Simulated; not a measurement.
# Two runs on TlBr

The cell is COD entry 9008793, as deposited and not checked against the literature; nothing was relaxed. It is an old determination, and later ones may differ. The listed cell was then made from it by scaling, straining or moving an atom.

First run: DFT, r2SCAN, all-electron LAPW, scalar-relativistic.

Command: `dft run input.yaml --threads 1 --pin off --max-ram 2048MiB --backend cpu --events-out ev --progress --plain --runs-dir out` The run took 11 s on 1 thread of Arm Neoverse V2, with other jobs on the host, peak memory 0.38 GiB.

```yaml
crystal:
  lattice:
    - [3.916344774, 0.0, 0.0]
    - [0.0, 3.916344774, 0.0]
    - [0.0, 0.0, 3.916344774]
  atoms:
    - { symbol: Tl, position: [0.0, 0.0, 0.0] }
    - { symbol: Br, position: [0.5, 0.5, 0.5] }
kpoints:
  mp_grid: { grid: [8, 8, 8] }
scf:
  occupations: { method: fermi_dirac, width: 0.03 }
hamiltonian:
  xc: r2scan
  pseudopotentials: { kind: all_electron, lapw: { basis_error: 0.001 } }
output:
  forces: true
  stress: true
  eigenvalues: true
```

Result: converged; pressure 1.75 GPa; gap on the k mesh 2.17 eV; 9 SCF iterations.

Spin–orbit coupling is left out, though it moves levels of the heavy atoms by tenths of an eV or more.

A second run of a changed input logged this at its end:

```
Error: YAML parse error: error: line 13 column 13: expected string scalar
  --> <input>:13:13
   |
11 | scf:
12 |   occupations: { method: fermi_dirac, width: 0.03 }
13 |   max_iter: [1, 2]
   |             ^ expected string scalar
14 | hamiltonian:
15 |   xc: r2scan
   |
```

Question: What was wrong with the input?

Answer: A value of the wrong type, by this change (others could give a like log):
```diff
@@ -11,4 +11,5 @@
 scf:
   occupations: { method: fermi_dirac, width: 0.03 }
+  max_iter: [1, 2]
 hamiltonian:
   xc: r2scan
```
